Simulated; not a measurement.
**A run on Fe₃Co that went wrong**

Someone meant to compute Fe₃Co with r2SCAN, plane waves and PAW and wrote this input.

```yaml
crystal:
  lattice:
    - [4.023579445, 0.0, 0.0]
    - [0.0, 4.023579445, 0.0]
    - [0.0, 0.0, 2.82770517]
  atoms:
    - { symbol: Fe, position: [0.5, 0.5, 0.0] }
    - { symbol: Fe, position: [0.5, 0.0, 0.5] }
    - { symbol: Fe, position: [0.0, 0.5, 0.5] }
    - { symbol: Co, position: [0.0, 0.0, 0.0] }
basis:
  ecutwfc: 500
kpoints:
  mp_grid: { grid: [10, 10, 14] }
hamiltonian:
  xc: r2scan
scf:
  occupations: { method: gaussian, width: 0.1 }
  max_iter: 53
output:
  forces: true
  stress: true
  eigenvalues: true
magnetization:
  spin_polarized: true
  initial_magnetization: 9.0
  spin_locking: { lock_magnetization: hard }
```

Command:

```bash
dft run input.yaml --threads 1 --pin off --max-ram 2560MiB --backend cpu --events-out ev --progress --plain --runs-dir out
```

The program printed (HF is the Harris–Foulkes energy, dr2 the density residual in eV):

```text
k-points: 168 of 1400
PAW frozen core: Fe, regenerated for the run's functional (the file was generated under x = pbe(κ = 0.804, μ = 0.2195), c = pbe(β = 0.0667))
PAW frozen core: Co, regenerated for the run's functional (the file was generated under x = pbe(κ = 0.804, μ = 0.2195), c = pbe(β = 0.0667))
Initial density: superposition of atomic densities
Starting moments: Σ|m| = 9 μB on 4 of 4 sites
SCF iter   1: HF=-18587.741856 eV  Δρ=1.07e-1 (↑2.02e-2 ↓1.07e-1) dr2=4.18e0  dr2_τ=3.09e-2  dr2_m=1.01e0  M=9.000 μB ∫|m|=9.264 μB
spin=Collinear: Kerker preconditioning applied to the charge; magnetization (m = ρ↑ − ρ↓) channel mixes plain (no charge-response kernel on spin).
SCF iter   2: HF=-18586.930715 eV  Δρ=3.65e-2 (↑1.05e-2 ↓3.65e-2) dr2=5.04e-1  dr2_τ=2.52e-2  dr2_m=1.35e-1  M=9.000 μB ∫|m|=9.688 μB  κ⁻¹=1.0e0(r=1)
SCF iter   3: HF=-18587.881962 eV  Δρ=1.11e-2 (↑1.11e-2 ↓1.11e-2) dr2=5.15e-2  dr2_τ=2.00e-3  dr2_m=1.19e-2  M=9.000 μB ∫|m|=10.005 μB  κ⁻¹=2.6e-2(r=2)
SCF iter   4: HF=-18588.593291 eV  Δρ=2.30e-2 (↑2.03e-2 ↓2.30e-2) dr2=1.46e-1  dr2_τ=2.67e-3  dr2_m=1.42e-1  M=9.000 μB ∫|m|=10.102 μB
   ...
SCF iter  18: HF=-18589.573249 eV  Δρ=1.36e-5 (↑1.36e-5 ↓1.19e-5) dr2=1.63e-7  dr2_τ=1.27e-9  dr2_m=3.84e-9  M=9.000 μB ∫|m|=10.364 μB  κ⁻¹=1.3e-5(r=8)
SCF iter  19: HF=-18589.573249 eV  Δρ=4.19e-6 (↑3.37e-6 ↓4.19e-6) dr2=8.28e-9  dr2_τ=1.92e-10  dr2_m=1.17e-9  M=9.000 μB ∫|m|=10.364 μB  κ⁻¹=3.4e-6(r=8)
SCF iter  20: F=-18589.573250 eV  HF=-18589.573250 eV  Δρ=4.06e-6 (↑2.80e-6 ↓4.06e-6) dr2=1.64e-8  dr2_τ=1.34e-10  dr2_m=4.84e-10  M=9.000 μB ∫|m|=10.364 μB
SCF 1 converged in 20 iterations: F = -18589.573250 eV  dr2 = 1.64e-8
this state was not tested for a lower state beside it, because the mixer in use, unlike msr1, does not test its closes by its own steps (another_mixer; see scf.mixing.algorithm and scf.lower_state_search)
SCF converged after 20 iterations
Magnetization: 9.0000 μB (37.0000 up, 28.0000 down)
Absolute magnetization: 10.3697 μB (∫|ρ↑−ρ↓|, with the PAW one-centre terms)
Per-site moments (μB) at R_I (Å): [(2.3087, 1.0143), (2.7500, 1.0143), (2.7500, 1.0143), (1.8188, 1.0143)]
Free energy (F): -18589.573250 eV
E sigma→0 (E₀):  -18589.569200 eV
Entropy (-TS):   -0.008100 eV (-2.025 meV/atom)
Fermi energy:    18.149151 (↑ 17.772577, ↓ 18.525725) eV
--- Forces (eV/Å), atoms counted from 1 ---
  atom   1  Fe    -0.00000000    -0.00000000     0.00000000
  atom   2  Fe     0.00000000     0.00000000     0.00000000
  atom   3  Fe     0.00000000     0.00000000     0.00000000
  atom   4  Co    -0.00000000    -0.00000000     0.00000000
--- Stress (GPa, compression-positive) ---
       -4.254324       0.000000       0.000000
        0.000000      -4.254324       0.000000
        0.000000       0.000000      -4.023168
  P = ⅓ Tr σ = -4.1773 GPa (-41.773 kbar)
```

Question: The run finished without an error. What is wrong all the same?

Answer: The fault is a total moment locked at a wrong value. The lock holds the cell at a moment that isn't its own. The cure is the lock released.

The change to the input (which also takes the iteration limit of the reference run):

```diff
 crystal:
   atoms:
-    - { symbol: Fe, position: [0.5, 0.5, 0.0] }
-    - { symbol: Fe, position: [0.5, 0.0, 0.5] }
-    - { symbol: Fe, position: [0.0, 0.5, 0.5] }
-    - { symbol: Co, position: [0.0, 0.0, 0.0] }
+    - { symbol: Fe, position: [0.5, 0.5, 0.0], spin: 3.03 }
+    - { symbol: Fe, position: [0.5, 0.0, 0.5], spin: 3.2 }
+    - { symbol: Fe, position: [0.0, 0.5, 0.5], spin: 3.2 }
+    - { symbol: Co, position: [0.0, 0.0, 0.0], spin: 2.15 }
 scf:
-  max_iter: 53
 magnetization:
-  initial_magnetization: 9.0
-  spin_locking: { lock_magnetization: hard }
```

With the mended input the run converges and gives a pressure of 0.37 GPa, no gap, site moments (μB) Fe +2.69, Fe +2.87 (×2), Co +1.92. The faulty run's energy lay 41.8 meV per atom higher. The faulty run also carried warnings: locked moment state unchecked; stability check not made.

The mended run took 5.8 min on 1 thread of Intel(R) Xeon(R) Processor @ 2.50GHz (Skylake/Cascade Lake), with other jobs on the host, peak memory 1 GiB.